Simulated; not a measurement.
The system is HfS2.

```
Hf S
1.0
     3.63966    0.00000    0.00000
    -1.81983    3.15204    0.00000
     0.00000    0.00000    6.05556
Hf S
1 2
Direct
  0.00000 0.00000 0.00000
  0.33333 0.66667 0.23605
  0.66667 0.33333 0.76395
```

The cell is a database's computed one.

Base run:

| Property | Result |
| --- | --- |
| Program | unnamed code |
| Functional | PBEsol |
| Potentials or basis | all-electron LAPW, scalar-relativistic |
| Cutoff | 234 eV (chosen from the basis error) |
| Basis error allowed | 0.002 eV/atom |
| k mesh | 8 × 8 × 5 |
| Occupations | fermi-dirac, width 0.05 eV |
| Spin | no spin polarisation |

Its results: band gap on the k mesh 1.11 eV, indirect (least direct gap 1.84 eV); pressure -1.4 GPa; largest force 0.011 eV/Å.

Problem. The run is repeated on the same cell with these changes: functional from PBEsol to r2SCAN. What comes out?

Solution. Band gap on the k mesh 1.52 eV, indirect (least direct gap 2.27 eV); pressure 0.7 GPa; largest force 0.075 eV/Å.

r2SCAN gives the wider gap, since meta-GGAs in the generalised Kohn-Sham scheme recover part of the derivative discontinuity.

Caveats: spin-orbit coupling is left out, which moves the levels of the heavy elements; this functional lacks dispersion, which binds the layers, so the pressure and a relaxed spacing across them are unreliable (some runs).

Wall time of the runs with 3 atoms in the input: PBEsol band structure, 19 s; r2SCAN band structure, 23 s. They ran on 2 threads of Intel Xeon Platinum 8375C (Ice Lake). Launch command: `dft run input.yaml --threads 2 --pin off --max-ram 6144MiB --backend cpu --events-out ev --progress --plain --runs-dir out`. The times give a sense of scale, and aren't a controlled comparison. The hosts were shared, and the program was a development build.
